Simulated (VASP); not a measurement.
# Hf2S (P6_3/mmc) in VASP: a series of runs

The runs below take Hf2S through single point, with PBE.

Program: VASP 6.6.1. These are calculated values, not measurements. Logs are shortened: lines on timing, memory, paths and dates and some standing lists are left out, and cuts for length are marked.

## Step 1: Starting point

Symmetry: P6_3/mmc, No. 194, hexagonal system. The conventional cell has a = 3.374 Å, b = 3.374 Å, c = 11.717 Å, α = 90.00°, β = 90.00°, γ = 120.00°. Hf (site symmetry 3m) has 3 S at 2.62 Å as nearest neighbours. Around S (site symmetry -6m2) lie 6 Hf at 2.62 Å.

The cell comes from a database or a generator and needn't be the stable form of this composition.

## Step 2: Single point, PBE

INCAR reads:

```
SYSTEM = Hf2S
PREC = Accurate
ENCUT = 460
EDIFF = 0.01
ISMEAR = 0
SIGMA = 0.05
LREAL = .FALSE.
LASPH = .TRUE.
NELM = 100
ALGO = Normal
ISIF = 2
LWAVE = .FALSE.
LCHARG = .FALSE.
GGA = PE
ADDGRID = .FALSE.
```

KPOINTS reads:

```
Automatic mesh
0
G
  6 6 2
  0 0 0
```

POSCAR reads:

```
Hf2S
1.0
    3.3742737662      0.0000000000      0.0000000000
   -1.6871368831      2.9222068008      0.0000000000
    0.0000000000      0.0000000000     11.7174070300
Hf S
4 2
Direct
    0.3333333333      0.6666666667      0.1001883600
    0.6666666667      0.3333333333      0.6001883600
    0.3333333333      0.6666666667      0.3998116400
    0.6666666667      0.3333333333      0.8998116400
    0.0000000000      0.0000000000      0.2500000000
    0.0000000000      0.0000000000      0.7500000000
```

Potentials or basis: VASP PAW PBE potentials, release 64 (Hf_pv, S).

Launch:

```sh
> cat potpaw_PBE.64/Hf_pv/POTCAR potpaw_PBE.64/S/POTCAR > POTCAR
> mpirun -np 1 vasp_std > vasp.out
```

OUTCAR:

```text
SYSTEM = Hf2S
   PREC = Accurate
   ENCUT = 460
   EDIFF = 0.01
   ISMEAR = 0
   LREAL = .FALSE.
   LASPH = .TRUE.
   NELM = 100
   ISIF = 2
   GGA = PE

 Found     14 irreducible k-points:

 Following reciprocal coordinates:
            Coordinates               Weight
  0.000000  0.000000  0.000000      1.000000
  0.166667 -0.000000  0.000000      6.000000
  0.333333 -0.000000  0.000000      6.000000
  0.500000 -0.000000  0.000000      3.000000
  0.166667  0.166667  0.000000      6.000000
  0.333333  0.166667  0.000000     12.000000
   k-points           NKPTS =     14   k-points in BZ     NKDIM =     14   number of bands    NBANDS=     31
   number of dos      NEDOS =    301   number of ions     NIONS =      6
   total plane-waves  NPLWV =  48384
   dimension x,y,z NGX =    24 NGY =   24 NGZ =   84
   dimension x,y,z NGXF=    48 NGYF=   48 NGZF=  168
   ions per type =               4   2
   NGX,Y,Z   is equivalent  to a cutoff of  11.82, 11.82, 11.92 a.u.
   NGXF,Y,Z  is equivalent  to a cutoff of  23.65, 23.65, 23.84 a.u.
 SYSTEM =  Hf2S
   PREC   = accura    normal or accurate (medium, high low for compatibility)
   ISTART =      0    job   : 0-new  1-cont  2-samecut
   ICHARG =      2    charge: 1-file 2-atom 10-const
   ISPIN  =      1    spin polarized calculation?
   LNONCOLLINEAR =      F non collinear calculations
   LSORBIT =      F    spin-orbit coupling
   LASPH  =      T    aspherical Exc in radial PAW
   ENCUT  =  460.0 eV  33.81 Ry    5.81 a.u.   5.90  5.90 20.49*2*pi/ulx,y,z
   NELM   =    100;   NELMIN=  2; NELMDL= -5     # of ELM steps
   EDIFF  = 0.1E-01   stopping-criterion for ELM
   LREAL  =      F    real-space projection
   EDIFFG = 0.1E+00   stopping-criterion for IOM
   NSW    =      0    number of steps for IOM
   IBRION =     -1    ionic relax: 0-MD 1-quasi-New 2-CG
   NFREE  =      0    steps in history (QN), initial steepest desc. (CG)
   ISIF   =      2    stress and relaxation
   ISYM   =      2    0-nonsym 1-usesym 2-fastsym
   POTIM  = 0.5000    time-step for ionic-motion
   TEBEG  =    0.0;   TEEND  =   0.0 temperature during run
   PSTRESS=    0.0 pullay stress
   NELECT =      52.0000    total number of electrons
   NUPDOWN=      -1.0000    fix difference up-down
   EMIN   =  10.00;   EMAX   =-10.00  energy-range for DOS
   EFERMI =   0.00;   METHOD = LEGACY
   ISMEAR =     0;   SIGMA  =   0.05  broadening in eV -4-tet -1-fermi 0-gaus
   EFERMI_NEDOS =   21; number of points for ismear=-14 and -15
   IALGO  =     38    algorithm
   IMIX   =      4    mixing-type and parameters
     AMIX     =   0.40;   BMIX     =  1.00
     AMIX_MAG =   1.60;   BMIX_MAG =  1.00
  volume/ion in A,a.u.               =      19.26       129.95
  Fermi-wavevector in a.u.,A,eV,Ry     =   1.254590  2.370831 21.415503  1.573995
  Thomas-Fermi vector in A             =   2.388387
   LORBIT       =      0    0 simple, 1 ext, 2 COOP (PROOUT), +10 PAW based schemes
   GGA     = PE    functional components
   LHFCALC =     F    Hartree Fock is set to
   AEXX    =    0.0000 exact exchange contribution
   IVDW    =     0    specifies the selected vdW correction
   LEPSILON=     F    determine dielectric tensor
   LRPA    =     F    only Hartree local field effects (RPA)
 non-spin polarized calculation
 Gauss-broadening in eV      SIGMA  =   0.05
  energy-cutoff  :      460.00
  volume of cell :      115.54
 maximum number of plane-waves:      2622
 NGX is ok and might be reduce to    24
   NGX = 11   NGY = 11   NGZ = 41

 number of electron      52.0000010 magnetization

 Free energy of the ion-electron system (eV)
  ---------------------------------------------------
  ext. energy  EPLUGINS =         0.00000000
  ---------------------------------------------------
  free energy    TOTEN  =       -54.14003684 eV

  energy without entropy =      -54.13543729  energy(sigma->0) =      -54.13773707

 E-fermi :   6.3623     XC(G=0): -11.3880

 val. band max:        6.3143615806   @ k =   0.1667  -0.0000   0.0000
 cond. band min:       6.3755767617   @ k =   0.1667  -0.0000   0.0000
 fundamental gap:      0.0612151811
 Fermi energy:         6.3622604314

 k-point     1 :       0.0000    0.0000    0.0000
  band No.  band energies     occupation
      1     -24.8879      2.00000
      2     -24.7726      2.00000
      3     -24.4355      2.00000
      4     -24.3613      2.00000
      5     -24.3613      2.00000
      6     -24.3522      2.00000
[... 23 lines left out ...]
     30       7.2397      0.00000
     31       7.2398      0.00000

 k-point     2 :       0.1667   -0.0000    0.0000
  band No.  band energies     occupation
      1     -24.8518      2.00000
      2     -24.7462      2.00000
      3     -24.5383      2.00000
      4     -24.4812      2.00000
      5     -24.3905      2.00000
      6     -24.3809      2.00000
[... 23 lines left out ...]
     30       7.6174      0.00000
     31       8.1662      0.00000

 k-point     3 :       0.3333   -0.0000    0.0000
  band No.  band energies     occupation
      1     -24.7960      2.00000
      2     -24.7217      2.00000
      3     -24.7076      2.00000
      4     -24.6634      2.00000
      5     -24.4858      2.00000
      6     -24.4455      2.00000
[... 23 lines left out ...]
     30       8.2334      0.00000
     31       8.6760      0.00000

 k-point     4 :       0.5000   -0.0000    0.0000
  band No.  band energies     occupation
      1     -24.7983      2.00000
      2     -24.7893      2.00000
      3     -24.7558      2.00000
      4     -24.7360      2.00000
      5     -24.4808      2.00000
      6     -24.4718      2.00000
[... 23 lines left out ...]
     30       8.9088      0.00000
     31       9.7222      0.00000

 k-point     5 :       0.1667    0.1667    0.0000
  band No.  band energies     occupation
      1     -24.8021      2.00000
      2     -24.7175      2.00000
      3     -24.6450      2.00000
      4     -24.5940      2.00000
      5     -24.5135      2.00000
      6     -24.4871      2.00000
[... 23 lines left out ...]
     30       7.5192      0.00000
     31       8.2101      0.00000

 k-point     6 :       0.3333    0.1667    0.0000
  band No.  band energies     occupation
      1     -24.7746      2.00000
      2     -24.7418      2.00000
      3     -24.7224      2.00000
      4     -24.6948      2.00000
      5     -24.5733      2.00000
      6     -24.5380      2.00000
[... 23 lines left out ...]
     30       8.2931      0.00000
     31       9.2025      0.00000

 [... further k-points ...]

------------------------ aborting loop because EDIFF is reached ----------------------------------------

  FORCE on cell =-STRESS in cart. coord.  units (eV):
  Direction    XX          YY          ZZ          XY          YZ          ZX
  --------------------------------------------------------------------------------------
  -------------------------------------------------------------------------------------
  Total        1.7051487      1.7051487      2.0621027     -0.0000000      0.0000000     -0.0000000
  in kB       23.6455853     23.6455853     28.5955264     -0.0000000      0.0000000     -0.0000000
  external PRESSURE =      25.2955657 kB  Pullay stress =       0.0000000 kB

 VOLUME and BASIS-vectors are now :
 -----------------------------------------------------------------------------
  energy-cutoff  :      460.00
  volume of cell :      115.54
      direct lattice vectors                 reciprocal lattice vectors
     3.374273766  0.000000000  0.000000000     0.296360067  0.171103565  0.000000000
    -1.687136883  2.922206801  0.000000000     0.000000000  0.342207129  0.000000000
     0.000000000  0.000000000 11.717407030     0.000000000  0.000000000  0.085343114

 POSITION                                       TOTAL-FORCE (eV/Angst)
 -----------------------------------------------------------------------------------
     -0.00000      1.94814      1.17395        -0.000000     -0.000000      0.120575
      1.68714      0.97407      7.03265        -0.000000      0.000000      0.120575
     -0.00000      1.94814      4.68476        -0.000000      0.000000     -0.120575
      1.68714      0.97407     10.54346        -0.000000      0.000000     -0.120575
      0.00000      0.00000      2.92935        -0.000000      0.000000      0.000000
      0.00000      0.00000      8.78806         0.000000     -0.000000     -0.000000
 -----------------------------------------------------------------------------------
    total drift:                                0.000000     -0.000000      0.000000

  FREE ENERGIE OF THE ION-ELECTRON SYSTEM (eV)
  ---------------------------------------------------
  free  energy   TOTEN  =       -54.1400368406 eV

  energy  without entropy=      -54.1354372903  energy(sigma->0) =      -54.13773707
```

Run time: 11 s. Hardware: 1 thread of Intel Xeon 6975P-C (Granite Rapids), shared host; peak memory 0.21 GiB.

The run converged, but some of its settings lie outside the range that counts as converged, so its numbers aren't taken as properties of the crystal.

Results:

```
Free energy            : -54.1400 eV
Pressure               : 2.5 GPa
Largest force          : 0.121 eV/Å
Band gap on the k mesh : none (metal or under the smearing width)
```

## Step 3: Single point, PBE

INCAR is that of step 2.

KPOINTS is that of step 2.

POSCAR reads:

```
Hf2S
1.0
    3.3742737662      0.0000000000      0.0000000000
   -1.6871368831      2.9222068008      0.0000000000
    0.0000000000      0.0000000000     11.7174070300
Hf S
4 2
Direct
    0.3555060000      0.6688590000      0.1034750000
    0.6573870000      0.3432080000      0.6028070000
    0.3438500000      0.6704770000      0.3966400000
    0.6662110000      0.3415440000      0.9034230000
   -0.0096370000      0.0119550000      0.2488950000
   -0.0151330000     -0.0048440000      0.7528780000
```

Potentials or basis: VASP PAW PBE potentials, release 64 (Hf_pv, S).

Launch:

```sh
> cat potpaw_PBE.64/Hf_pv/POTCAR potpaw_PBE.64/S/POTCAR > POTCAR
> mpirun -np 1 vasp_std > vasp.out
```

It took 29 s on 1 thread of Intel Xeon 6975P-C (Granite Rapids), shared host; peak memory 0.25 GiB.

The run converged, but some of its settings lie outside the range that counts as converged, so its numbers aren't taken as properties of the crystal.

Results:

| Property | Result |
| --- | --- |
| Free energy | -54.0575 eV |
| Pressure | 2.5 GPa |
| Largest force | 0.796 eV/Å |
| Band gap on the k mesh | none (metal or under the smearing width) |

## Step 4: Single point, PBE

INCAR, as its differences from that of step 3:

```diff
@@ -3,3 +3,3 @@
 ENCUT = 460
-EDIFF = 0.01
+EDIFF = 0.001
 ISMEAR = 0
```

KPOINTS is that of step 3.

POSCAR reads:

```
Hf2S
1.0
    3.3742737662      0.0000000000      0.0000000000
   -1.6871368831      2.9222068008      0.0000000000
    0.0000000000      0.0000000000     11.7174070300
Hf S
4 2
Direct
    0.3333333333      0.6666666667      0.1001883600
    0.6666666667      0.3333333333      0.6001883600
    0.3333333333      0.6666666667      0.3998116400
    0.6666666667      0.3333333333      0.8998116400
    0.0000000000      0.0000000000      0.2500000000
    0.0000000000      0.0000000000      0.7500000000
```

Launch:

```sh
> cat potpaw_PBE.64/Hf_pv/POTCAR potpaw_PBE.64/S/POTCAR > POTCAR
> mpirun -np 1 vasp_std > vasp.out
```

It took 13 s on 1 thread of Intel Xeon 6975P-C (Granite Rapids), shared host; peak memory 0.21 GiB.

The run converged, but some of its settings lie outside the range that counts as converged, so its numbers aren't taken as properties of the crystal.

What came out:

| Item | Value |
| --- | --- |
| Free energy | -54.1397 eV |
| Pressure | 1.5 GPa |
| Largest force | 0.131 eV/Å |
| Band gap on the k mesh | none (metal or under the smearing width) |

## Step 5: Single point, PBE

INCAR is that of step 4.

KPOINTS is that of step 4.

POSCAR reads:

```
Hf2S
1.0
    3.3742737662      0.0000000000      0.0000000000
   -1.6871368831      2.9222068008      0.0000000000
    0.0000000000      0.0000000000     11.7174070300
Hf S
4 2
Direct
    0.3555060000      0.6688590000      0.1034750000
    0.6573870000      0.3432080000      0.6028070000
    0.3438500000      0.6704770000      0.3966400000
    0.6662110000      0.3415440000      0.9034230000
   -0.0096370000      0.0119550000      0.2488950000
   -0.0151330000     -0.0048440000      0.7528780000
```

Launch:

```sh
> cat potpaw_PBE.64/Hf_pv/POTCAR potpaw_PBE.64/S/POTCAR > POTCAR
> mpirun -np 1 vasp_std > vasp.out
```

It took 34 s on 1 thread of Intel Xeon 6975P-C (Granite Rapids), shared host; peak memory 0.26 GiB.

The run converged, but some of its settings lie outside the range that counts as converged, so its numbers aren't taken as properties of the crystal.

Results:

```
Free energy            : -54.0574 eV
Pressure               : 1.9 GPa
Largest force          : 0.799 eV/Å
Band gap on the k mesh : none (metal or under the smearing width)
```

## Step 6: Single point, PBE

INCAR, as its differences from that of step 5:

```diff
@@ -3,3 +3,3 @@
 ENCUT = 460
-EDIFF = 0.001
+EDIFF = 1E-4
 ISMEAR = 0
```

KPOINTS is that of step 5.

POSCAR reads:

```
Hf2S
1.0
    3.3742737662      0.0000000000      0.0000000000
   -1.6871368831      2.9222068008      0.0000000000
    0.0000000000      0.0000000000     11.7174070300
Hf S
4 2
Direct
    0.3333333333      0.6666666667      0.1001883600
    0.6666666667      0.3333333333      0.6001883600
    0.3333333333      0.6666666667      0.3998116400
    0.6666666667      0.3333333333      0.8998116400
    0.0000000000      0.0000000000      0.2500000000
    0.0000000000      0.0000000000      0.7500000000
```

Potentials or basis: VASP PAW PBE potentials, release 64 (Hf_pv, S).

Launch:

```sh
> cat potpaw_PBE.64/Hf_pv/POTCAR potpaw_PBE.64/S/POTCAR > POTCAR
> mpirun -np 1 vasp_std > vasp.out
```

It took 15 s on 1 thread of Intel Xeon 6975P-C (Granite Rapids), shared host; peak memory 0.21 GiB.

These settings aren't checked as converged: the numbers below hold their error.

What came out:

```
Free energy            : -54.1398 eV
Pressure               : 1.4 GPa
Largest force          : 0.133 eV/Å
Band gap on the k mesh : none (metal or under the smearing width)
```
